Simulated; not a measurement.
## WS2: the effect of functional

The system is WS2.

```xyz
3
Lattice="1.5790 0.9116 6.1633 -1.5790 0.9116 6.1633 0.0000 -1.8233 6.1633" Properties=species:S:1:pos:R:3 pbc="T T T"
W     0.0000    0.0000    0.0000
S     0.0000    0.0000   10.7427
S     0.0000    0.0000   13.8730
```

Measurements of this composition are mostly on another form, of space group No. 194.

Alike in all runs:

* Program: an electronic-structure code
* Task: band structure
* Potentials or basis: all-electron LAPW, scalar-relativistic
* Cutoff: 265 eV (chosen from the basis error)
* Basis error allowed: 0.002 eV/atom
* k mesh: 10 × 10 × 10
* Occupations: fermi-dirac, width 0.05 eV
* Spin: no spin polarisation

Problem. One run gave: gap on the mesh 1.18 eV; pressure 2.6 GPa; largest force 0.62 eV/Å. Which functional did it use?
A. LDA
B. PBEsol
C. r2SCAN

Solution. C.

```tsv
functional	gap on the mesh (eV)	pressure (GPa)	largest force (eV/Å)
PBEsol	1.02	-0.6	0.60
LDA	0.99	-3.6	0.58
r2SCAN	1.18	2.6	0.62
```

Caveats: spin-orbit coupling is left out, which moves the levels of the heavy elements.

A k mesh can miss the band edges.

Wall time of the runs with 3 atoms in the input: LDA band structure, 53 s; PBEsol band structure, 54 s; r2SCAN band structure, 58 s. They ran on 2 threads of Arm Neoverse V2. Each time covers all that its run computed. The hosts were shared, so the times are rough. The program was a development build.
